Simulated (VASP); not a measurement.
A run of VASP 6.6.1 is set up as follows.

The input INCAR:

```
SYSTEM = BaO2
ALGO     = Fast           ! electronic algorithm
EDIFF    = 1E-6           ! SCF threshold, eV
ENCUT    = 520            ! plane-wave cutoff, eV
GGA      = PE             ! functional
ISIF     = 2              ! what is computed and relaxed
ISMEAR   = 0              ! smearing method
LASPH    = .True.         ! aspherical terms in the spheres
LCHARG   = .False.        ! write CHGCAR
LREAL    = .False.        ! projectors in reciprocal space
LWAVE    = .False.        ! write WAVECAR
NBANDS   = 18             ! bands
NELM     = 100            ! most SCF steps
PREC     = Accurate       ! precision mode
SIGMA    = 0.02           ! smearing width, eV
```

The input KPOINTS:

```
k-points
0
Gamma
  10 10 10
  0 0 0
```

File POSCAR:

```
BaO2
1.0
   -1.8285505920      1.8285505920      3.5655097070
    1.8285505920     -1.8285505920      3.5655097070
    1.8285505920      1.8285505920     -3.5655097070
Ba O
1 2
Direct
    0.0000000000      0.0000000000      0.0000000000
    0.3635982783      0.3635982783      0.0000000000
    0.6364017217      0.6364017217      0.0000000000
```

Potentials or basis: VASP PAW PBE potentials, release 64 (Ba_sv, O).

Launch:

```sh
$ cat potpaw_PBE.64/Ba_sv/POTCAR potpaw_PBE.64/O/POTCAR > POTCAR
$ mpirun -np 1 vasp_std > vasp.out
```

Task: Predict the band gap on the k mesh.

Result: 0.42 eV, indirect (least direct gap 0.70 eV).

Task: Predict the pressure.

Result: 3.7 GPa.

Task: Estimate the largest force.

Result: 3.575 eV/Å.

Forces on the atoms (eV/Å):
```
Ba   0.000  0.000  0.000
O    0.000  0.000  3.575
O    0.000  0.000 -3.575
```

Caveat: spin-orbit coupling is left out, which moves the levels of the heavy elements; forces of over 1 eV/Å show positions far from the minimum, so gaps and moduli don't describe the material at rest. A k mesh can miss the band edges.

Cost: the PBE single point behind this (3 atoms in its input) needed 97 s of wall time on one MPI rank of AMD EPYC 9R45 (Zen 5). The host was shared with other jobs.
